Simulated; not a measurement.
## Al$_{5}$C$_{3}$N: input, output and frames of a trajectory

Theory: DFT PBE, scalar-relativistic, plane waves, PAW. Settings: plane waves to 420 eV, k-mesh 6×6×1 (shifted by 0.5, 0.5, 0.0 steps), Fermi–Dirac smearing 0.039 eV. The mesh is coarse. No spin polarisation.

18 atoms, starting at 1.00 times the perfect crystal's volume (space group P6_3mc); Langevin thermostat at 450 K (friction 0.02 fs⁻¹), fixed cell; 300 steps of 2 fs. The run is short and not equilibrated.

The calculation finished and met its thresholds.

Time: 15 min on 4 threads of Arm Neoverse V1 (shared host), peak memory 0.69 GiB.

Command:
```bash
dft run input.yaml --threads 4 --pin off --max-ram 9216MiB --backend cpu --events-out ev --progress --plain --runs-dir out
```

Input:
```yaml
crystal:
  lattice:
    - [3.3087308906, 0.0, 0.0]
    - [-1.6543654453, 2.8654450055, 0.0]
    - [0.0, 0.0, 21.8376474347]
  atoms:
    - { symbol: Al, position: [0.0538868366, 0.0516139968, 0.6626542366] }
    - { symbol: Al, position: [0.3816062217, 0.7188366217, 0.0502681102] }
    - { symbol: Al, position: [0.3767681477, 0.7184923722, 0.2720952534] }
    - { symbol: Al, position: [0.6658391145, 0.3887641957, 0.9566489819] }
    - { symbol: Al, position: [0.6874041644, 0.3908897487, 0.5486732281] }
    - { symbol: Al, position: [0.0185997529, 0.0235774362, 0.8533587925] }
    - { symbol: Al, position: [0.0524044248, 0.0712785095, 0.1673413236] }
    - { symbol: Al, position: [0.3677602363, 0.7245207296, 0.460069075] }
    - { symbol: Al, position: [0.6894735196, 0.3716338917, 0.7682761953] }
    - { symbol: Al, position: [0.0450540314, 0.049653281, 0.3534943712] }
    - { symbol: C, position: [0.0509478304, 0.0379755519, 0.2571712144] }
    - { symbol: C, position: [0.3778446334, 0.7295626629, 0.373433462] }
    - { symbol: C, position: [0.0326001126, 0.042335514, 0.7514591003] }
    - { symbol: C, position: [0.0356220248, 0.0506022036, 0.5062918424] }
    - { symbol: C, position: [0.6801380492, 0.3553930768, 0.8690528414] }
    - { symbol: C, position: [0.0411430004, 0.0810853208, 0.0049854962] }
    - { symbol: "N", position: [0.3848610029, 0.7397986293, 0.1357263599] }
    - { symbol: "N", position: [0.7176703108, 0.4059690755, 0.6348486787] }
basis:
  ecutwfc: 420
kpoints:
  mp_grid: { grid: [6, 6, 1], shift: [0.5, 0.5, 0.0] }
hamiltonian:
  xc: pbe
scf:
  occupations: { method: fermi_dirac, width: 0.0388 }
  lower_state_search: "off"
  convergence: { dr2_threshold: 1.0e-07 }
output:
  forces: true
  stress: true
md:
  timestep: 2.0
  n_steps: 300
  ensemble: nvt_langevin
  temperature: 450.0
  initial_velocities: maxwell_boltzmann
  seed: 17242
  friction: 0.02
```

Output (its end):
```
...
SCF converged after 7 iterations
Free energy (F): -7653.716143 eV
Harris-Foulkes:  -7653.716143 eV  (|F-HF|=1.14e-8)
Internal energy: -7653.716142 eV  (E = F + TS)
E sigma→0 (E₀):  -7653.716143 eV
Entropy (-TS):   -0.000001 eV (-0.000 meV/atom)
Fermi energy:    8.895139 eV
--- Per-component energies (eV) ---
  E_band       = 158.621003
  E_kinetic    = 1054.457335
  E_local      = -1137.439011  (includes V_loc(G=0)·N_el)
  E_nonlocal   = 351.416082
  E_hartree    = 410.369987
  E_xc         = -818.412734
  E_vxc        = -816.104553  (∫ρ·V_xc dr)
  E_paw        = -5523.926402  (= ΣΔE_a)
  E_vpaw       = -114.449254  (= ΣTr[D̂ρ^β])
  E_aug_tail   = 0.000214  (compensation charges beyond the density's cutoff)
  E_ewald      = -1990.181613
  E_smearing   = -0.000001  (= −TS)
  E_closure    = -0.000000  (closes the sum)
  Σ components = -7653.716143   (vs F -7653.716143, Δ=0.00e0)
--- Forces (eV/Å), atoms counted from 1 ---
  atom   1  Al     0.58956391    -0.43911708    -1.97034091
  atom   2  Al     0.33424514     0.55389599     0.65676096
  atom   3  Al     0.93963285    -0.20261084     0.46623247
  atom   4  Al     0.00877007     0.06724794    -0.31376726
  atom   5  Al    -0.49769716     0.48413842     0.61711892
  atom   6  Al    -1.13097303    -0.29374066     0.81986242
  atom   7  Al     0.16554919     0.13676150    -0.07213068
  atom   8  Al     0.73093070    -0.10539240     0.28898616
  atom   9  Al     0.73848140     0.84361816     0.46039887
  atom  10  Al    -0.67985100     1.55642223    -0.83601040
  atom  11  C     -0.83109671    -0.07616294    -0.71413119
  atom  12  C      1.05943965    -1.40503084     0.07902926
  atom  13  C     -0.71411109     0.22200223     0.24048340
  atom  14  C     -0.26882563    -0.26078317     0.81321773
  atom  15  C      0.65374753    -0.34926723    -0.80238472
  atom  16  C     -0.14241226    -0.37292165    -0.70500121
  atom  17  N     -0.32903811    -0.26652351     0.94898978
  atom  18  N     -0.62633272    -0.09252666     0.02268309
  max |Σ_I F_I| component: 2.27e-5 eV/Å
--- Stress (GPa, compression-positive) ---
        2.234881       0.692307       0.548563
        0.692304      -0.613455      -0.337608
        0.548542      -0.337615       2.225081
  P = ⅓ Tr σ = 1.2822 GPa (12.822 kbar)
--- MD trajectory: 300 steps, t = 0.0 → 600.0 fs ---
  final state: T = 556.7 K   F+E_penalty+E_count = -7653.71614288 eV   E_kin = 1.295196 eV
```

Frames along the run (Å, eV/Å; dE is the potential energy from the first frame):

```xyz
18
Lattice="3.309 0.000 0.000 -1.654 2.865 0.000 0.000 0.000 21.838" Properties=species:S:1:pos:R:3:forces:R:3 pbc="T T T" time_fs=0.00 dE_eV=0.0000 T_K=425
Al    0.093    0.148   14.471   -0.380    0.358    0.391
Al    0.073    2.060    1.098   -0.413    0.449   -0.123
Al    0.058    2.059    5.942    0.882   -0.607   -0.237
Al    1.560    1.114   20.891    0.660    0.037    0.004
Al    1.628    1.120   11.982    0.445   -0.009    1.020
Al    0.023    0.068   18.635   -0.268    0.157   -0.645
Al    0.055    0.204    3.654    0.015   -0.124   -0.351
Al    0.018    2.076   10.047    0.018   -0.075   -0.676
Al    1.666    1.065   16.777    0.452    0.119   -0.591
Al    0.067    0.142    7.719   -0.390    0.527    0.716
C     0.106    0.109    5.616   -1.007    0.822   -0.307
C     0.043    2.091    8.155    0.404   -0.572   -0.442
C     0.038    0.121   16.410   -0.399   -0.211    0.886
C     0.034    0.145   11.056   -0.269    0.160    0.215
C     1.662    1.018   18.978    0.175    0.231    0.588
C     0.002    0.232    0.109   -0.116   -0.592    0.407
N     0.050    2.120    2.964    0.072   -0.113    0.156
N     1.703    1.163   13.864    0.118   -0.557   -1.010
18
Lattice="3.309 0.000 0.000 -1.654 2.865 0.000 0.000 0.000 21.838" Properties=species:S:1:pos:R:3:forces:R:3 pbc="T T T" time_fs=54.00 dE_eV=0.4935 T_K=318
Al    0.051    0.040   14.422    0.436    0.658    0.945
Al   -0.164    2.137    1.049    0.792   -0.266    0.804
Al   -0.033    2.059    5.741    0.597    0.195    0.697
Al    1.753    1.229   20.860   -0.706   -0.093    0.517
Al    1.700    0.944   11.951    0.220    0.469    0.095
Al   -0.007    0.237   18.529   -0.146    0.101    0.751
Al    0.074    0.053    3.551   -0.575    0.540    0.428
Al    0.139    1.955    9.933   -0.427    0.034    0.185
Al    1.632    1.099   16.678   -0.275    0.982    0.270
Al    0.002    0.158    7.764    2.148   -0.276   -1.703
C    -0.015    0.165    5.548   -0.143   -0.453   -0.568
C     0.141    2.029    8.047   -2.291    0.122    0.977
C    -0.041    0.192   16.433    0.591   -0.914   -0.821
C     0.042    0.051   11.002    0.297   -0.145    0.554
C     1.637    1.218   18.997    0.132   -0.506   -0.899
C    -0.159    0.195    0.195    0.369    0.047   -0.543
N     0.043    1.998    2.949   -0.150    0.001   -0.710
N     1.810    1.059   13.848   -0.869   -0.496   -0.979
18
Lattice="3.309 0.000 0.000 -1.654 2.865 0.000 0.000 0.000 21.838" Properties=species:S:1:pos:R:3:forces:R:3 pbc="T T T" time_fs=110.00 dE_eV=0.6922 T_K=452
Al    0.365   -0.023   14.407   -1.557    0.320    1.029
Al    0.091    2.119    0.839   -0.311    0.222    2.228
Al    0.059    2.172    5.764    1.462   -0.944   -1.158
Al    1.612    1.099   20.774    0.718    0.423   -0.673
Al    1.846    0.949   11.945   -0.466    0.280   -0.276
Al    0.014    0.188   18.538   -1.764   -0.683   -0.467
Al   -0.047    0.204    3.394    0.548    0.265    0.053
Al    0.074    1.868    9.856    0.167    0.571    1.163
Al    1.617    1.086   16.623    0.856    0.991    0.881
Al    0.087    0.249    7.567    0.366   -1.013   -0.304
C     0.139    0.220    5.357   -1.632    0.769    1.200
C     0.121    2.108    7.982   -0.494    0.733   -0.056
C    -0.006    0.181   16.425   -0.134   -1.134   -1.492
C     0.120    0.058   11.035    0.462   -0.453   -0.555
C     1.563    1.129   18.897    1.911    0.480    0.268
C     0.104    0.255    0.005   -0.709   -0.639   -0.181
N    -0.013    2.143    2.774   -0.001   -0.226   -0.922
N     1.892    0.967   13.822    0.577    0.038   -0.741
18
Lattice="3.309 0.000 0.000 -1.654 2.865 0.000 0.000 0.000 21.838" Properties=species:S:1:pos:R:3:forces:R:3 pbc="T T T" time_fs=164.00 dE_eV=0.5389 T_K=569
Al    0.254    0.217   14.378   -0.564   -0.679   -0.210
Al    0.093    1.939    0.943    0.188    0.252   -0.631
Al   -0.065    2.075    5.514    1.074   -0.421    1.370
Al    1.704    1.088   20.720    0.406   -0.125    1.802
Al    1.792    0.970   11.873   -0.116    0.210   -0.220
Al    0.182    0.076   18.549    0.459   -0.271   -1.013
Al   -0.038    0.103    3.370    0.003   -1.122    1.022
Al    0.182    2.042    9.811   -0.506   -0.179    0.773
Al    1.911    1.134   16.706   -0.289    0.215   -0.985
Al   -0.041    0.251    7.555   -0.283   -0.200   -0.566
C    -0.017    0.142    5.388   -1.026    0.506   -1.462
C    -0.064    2.167    7.915    0.574   -0.329    0.386
C     0.253    0.219   16.349   -0.030   -0.787    0.733
C     0.079   -0.006   11.016    0.494    0.392   -0.936
C     1.855    0.984   18.884   -0.293    0.919   -0.062
C     0.211    0.083    0.044   -0.787   -0.215   -0.524
N    -0.066    1.874    2.774    0.342    1.422   -0.142
N     1.854    1.067   13.714    0.354    0.413    0.663
18
Lattice="3.309 0.000 0.000 -1.654 2.865 0.000 0.000 0.000 21.838" Properties=species:S:1:pos:R:3:forces:R:3 pbc="T T T" time_fs=218.00 dE_eV=0.5967 T_K=383
Al    0.293    0.174   14.296    0.127    0.467   -1.513
Al    0.183    1.795    0.993   -0.249    0.234   -0.075
Al   -0.002    2.055    5.738   -0.228   -1.030   -0.670
Al    1.839    0.946   20.796    0.189   -0.030    0.467
Al    1.876    1.231   11.700   -0.578    0.138   -0.007
Al    0.274    0.246   18.512    0.713   -1.354   -0.748
Al   -0.024   -0.024    3.483    0.273    0.025    0.104
Al    0.009    2.167    9.618    0.343    0.001    2.405
Al    1.888    1.234   16.510    1.116   -0.148    0.310
Al   -0.001    0.020    7.480    1.029    0.500   -0.032
C    -0.020    0.109    5.459    0.376    0.274   -1.394
C     0.068    1.924    7.806   -1.175    0.260    0.137
C     0.291    0.281   16.216   -0.992   -0.285    0.946
C     0.122    0.328   10.750    0.457   -0.596   -0.214
C     1.968    1.110   18.883   -0.981    1.220    0.212
C     0.181   -0.105    0.124   -0.088    0.301   -0.938
N     0.008    1.855    2.822    0.090    0.156    0.459
N     1.995    1.181   13.571   -0.421   -0.134    0.552
18
Lattice="3.309 0.000 0.000 -1.654 2.865 0.000 0.000 0.000 21.838" Properties=species:S:1:pos:R:3:forces:R:3 pbc="T T T" time_fs=272.00 dE_eV=0.5737 T_K=528
Al    0.337    0.198   14.217    0.166   -0.453   -0.357
Al    0.395    1.780    0.875   -0.104    1.623    0.219
Al    0.136    1.842    5.613    0.048    1.230    0.175
Al    2.035    0.962   20.603    0.160    0.221    0.871
Al    1.792    1.172   11.734    0.318   -0.218    0.233
Al    0.306    0.178   18.285   -0.006   -0.889    0.458
Al    0.298   -0.033    3.427   -0.237    0.306   -0.604
Al    0.170    2.119    9.816   -0.201   -0.169   -1.683
Al    2.002    1.089   16.564   -0.085    0.062   -1.363
Al    0.177    0.213    7.488   -0.663   -2.390    0.102
C     0.128   -0.049    5.353    0.343    0.029   -0.240
C     0.125    2.044    7.828    0.702    1.258    1.487
C     0.355    0.129   16.154   -0.182    0.171    0.791
C     0.143    0.186   10.867    0.223    0.127   -0.513
C     1.944    1.087   18.695    0.423    0.588    0.314
C     0.473    0.102   -0.102   -0.445   -1.510   -0.616
N     0.301    1.929    2.757    0.088   -0.452   -0.477
N     2.026    1.079   13.521   -0.548    0.464    1.204
18
Lattice="3.309 0.000 0.000 -1.654 2.865 0.000 0.000 0.000 21.838" Properties=species:S:1:pos:R:3:forces:R:3 pbc="T T T" time_fs=328.00 dE_eV=0.4844 T_K=517
Al    0.192    0.069   14.150    0.431   -0.451    0.895
Al    0.281    1.981    0.639    0.625   -0.071    0.429
Al    0.359    2.057    5.529   -0.504   -0.169   -0.249
Al    2.143    0.969   20.448   -0.875    0.280    1.424
Al    1.831    0.992   11.743    0.122   -0.667   -0.122
Al    0.287   -0.015   18.295    1.089    0.557   -1.048
Al    0.496   -0.024    3.195   -0.538    0.343   -0.100
Al    0.182    1.989    9.765    0.167   -0.277    0.186
Al    1.936    0.965   16.493   -0.793    0.758   -1.046
Al    0.329   -0.012    7.419   -1.231    0.980    0.237
C     0.333    0.165    5.196    0.562   -0.681    0.129
C     0.247    1.925    7.873    1.330   -0.421   -0.658
C     0.236    0.059   16.138    0.914   -0.876    0.097
C     0.197   -0.068   10.911   -0.054    0.998   -1.125
C     2.012    0.972   18.605   -1.128   -0.379    0.419
C     0.299    0.086   -0.246    0.425   -0.398   -0.410
N     0.473    1.891    2.503   -0.194    0.152    0.407
N     1.884    0.968   13.546   -0.348    0.323    0.534
18
Lattice="3.309 0.000 0.000 -1.654 2.865 0.000 0.000 0.000 21.838" Properties=species:S:1:pos:R:3:forces:R:3 pbc="T T T" time_fs=382.00 dE_eV=0.6820 T_K=436
Al    0.000    0.084   14.096    0.686    0.376    0.952
Al    0.476    1.884    0.661   -1.523   -0.870    0.471
Al    0.513    1.980    5.356   -0.237   -0.149   -0.398
Al    1.921    0.817   20.555    0.330    0.013   -0.243
Al    1.766    1.084   11.620   -0.212   -0.051    0.137
Al    0.207   -0.145   18.309    0.898    0.685   -0.777
Al    0.325    0.103    3.051    0.521   -0.713    0.717
Al    0.072    1.966    9.579    0.310    0.245    1.304
Al    1.812    0.721   16.405    0.097    0.488   -0.114
Al    0.276    0.118    7.328    0.894    0.250   -0.447
C     0.537    0.062    4.999   -0.897    0.238    1.221
C     0.305    2.046    7.741   -0.340   -0.389   -1.147
C     0.159   -0.230   16.087   -0.091    0.482    0.091
C     0.106    0.131   10.698    0.051   -0.131   -0.158
C     1.943    0.868   18.665   -1.201   -0.983    0.296
C     0.348   -0.193   -0.191    1.005    1.121   -0.903
N     0.374    1.935    2.474   -0.129    0.497    0.034
N     1.715    1.139   13.509   -0.163   -1.108   -1.035
18
Lattice="3.309 0.000 0.000 -1.654 2.865 0.000 0.000 0.000 21.838" Properties=species:S:1:pos:R:3:forces:R:3 pbc="T T T" time_fs=436.00 dE_eV=0.7872 T_K=414
Al    0.231    0.072   14.039   -1.148   -0.799    0.198
Al    0.416    1.810    0.666   -0.368   -0.466   -0.540
Al    0.133    1.980    5.474   -0.282   -1.207   -0.167
Al    2.108    0.769   20.369   -0.405   -0.103    1.589
Al    1.621    0.998   11.479    0.637    0.591   -0.020
Al    0.195   -0.315   18.150   -0.285    0.195   -0.383
Al    0.341   -0.015    3.159   -0.447   -0.438    1.150
Al    0.083    2.118    9.446   -0.104   -0.385    0.820
Al    1.799    0.760   16.316    0.132    0.987   -0.061
Al    0.193    0.140    7.303    0.736    0.505   -0.804
C     0.107   -0.027    5.204    1.050    1.630   -1.601
C     0.245    2.098    7.599   -1.254   -0.959    0.494
C     0.141   -0.107   16.038    0.300   -1.280   -0.995
C     0.031    0.186   10.450   -0.007   -0.340    0.986
C     1.832    0.612   18.488    0.407    0.751    0.740
C     0.372   -0.237   -0.289    0.244    0.544   -0.555
N     0.331    1.829    2.538    0.111    0.432   -0.526
N     1.757    0.993   13.366    0.682    0.341   -0.325
18
Lattice="3.309 0.000 0.000 -1.654 2.865 0.000 0.000 0.000 21.838" Properties=species:S:1:pos:R:3:forces:R:3 pbc="T T T" time_fs=490.00 dE_eV=0.7257 T_K=513
Al    0.190   -0.163   13.924   -0.152   -0.056    0.665
Al    0.160    1.933    0.630    0.127    0.034   -0.031
Al    0.099    2.146    5.389   -0.182    0.189    0.239
Al    1.988    0.867   20.306   -0.453    0.041    1.251
Al    1.841    1.037   11.589   -0.179   -0.584   -2.411
Al    0.186   -0.120   18.028    0.872   -1.963   -0.331
Al    0.066    0.093    3.177    0.387    0.564   -0.558
Al    0.162    1.973    9.637   -0.028    0.118    0.021
Al    1.859    0.797   16.084   -1.070   -0.399    1.036
Al    0.162    0.234    7.331   -0.632   -1.309   -0.092
C     0.080    0.259    5.107    0.375   -0.620    0.881
C     0.123    2.068    7.783    0.407    1.186   -1.141
C     0.142   -0.185   15.926    1.204    0.455   -1.492
C     0.145    0.012   10.689    0.217    0.397    0.139
C     1.874    0.685   18.395   -0.806    2.096    0.860
C     0.181   -0.004   -0.280    0.033    0.021   -0.717
N     0.102    2.061    2.555   -0.188   -0.520   -0.810
N     1.830    0.749   13.304    0.069    0.349    2.492
18
Lattice="3.309 0.000 0.000 -1.654 2.865 0.000 0.000 0.000 21.838" Properties=species:S:1:pos:R:3:forces:R:3 pbc="T T T" time_fs=546.00 dE_eV=0.6683 T_K=433
Al    0.175   -0.140   13.949    0.574   -0.230    1.378
Al   -0.051    2.022    0.606    0.495   -0.469    0.390
Al   -0.095    2.212    5.421    2.649   -0.690   -0.238
Al    1.740    1.010   20.390   -0.104   -0.127    1.839
Al    1.984    0.958   11.561    0.014    0.058   -0.498
Al    0.271   -0.061   18.108    0.529   -1.268    0.302
Al   -0.043    0.208    3.164   -0.149    0.101   -0.984
Al    0.251    2.046    9.553   -0.032   -0.178   -0.360
Al    1.889    0.912   16.320    0.389   -0.824   -0.640
Al   -0.053    0.269    7.249   -0.358    0.487   -0.223
C     0.052    0.308    5.105   -2.631    0.338    0.299
C    -0.083    2.207    7.635    0.881   -0.612    0.907
C     0.257   -0.081   15.971   -0.373    0.560   -0.122
C     0.364    0.028   10.700   -0.832    0.038   -0.641
C     1.963    0.781   18.572   -0.918    1.488   -1.275
C     0.000   -0.023   -0.262   -0.251    0.732   -1.019
N    -0.079    2.118    2.472    0.302   -0.170    0.580
N     1.872    0.745   13.363   -0.186    0.765    0.303
18
Lattice="3.309 0.000 0.000 -1.654 2.865 0.000 0.000 0.000 21.838" Properties=species:S:1:pos:R:3:forces:R:3 pbc="T T T" time_fs=600.00 dE_eV=0.5406 T_K=557
Al    0.265    0.152   14.156    0.590   -0.439   -1.970
Al    0.070    1.895    0.588    0.334    0.554    0.657
Al   -0.111    2.076    5.332    0.940   -0.203    0.466
Al    1.806    0.961   20.502    0.009    0.067   -0.314
Al    1.908    1.005   11.508   -0.498    0.484    0.617
Al    0.373    0.060   18.163   -1.131   -0.294    0.820
Al    0.007    0.117    3.094    0.166    0.137   -0.072
Al   -0.058    2.036    9.463    0.731   -0.105    0.289
Al    1.964    0.851   16.319    0.738    0.844    0.460
Al   -0.115    0.089    7.261   -0.680    1.556   -0.836
C    -0.062    0.166    5.085   -0.831   -0.076   -0.714
C    -0.154    2.092    7.592    1.059   -1.405    0.079
C     0.348   -0.093   16.052   -0.714    0.222    0.240
C     0.186    0.181   10.511   -0.269   -0.261    0.813
C     1.969    1.032   18.621    0.654   -0.349   -0.802
C     0.125    0.043   -0.258   -0.142   -0.373   -0.705
N     0.066    2.040    2.405   -0.329   -0.267    0.949
N     2.008    1.106   13.422   -0.626   -0.093    0.023
```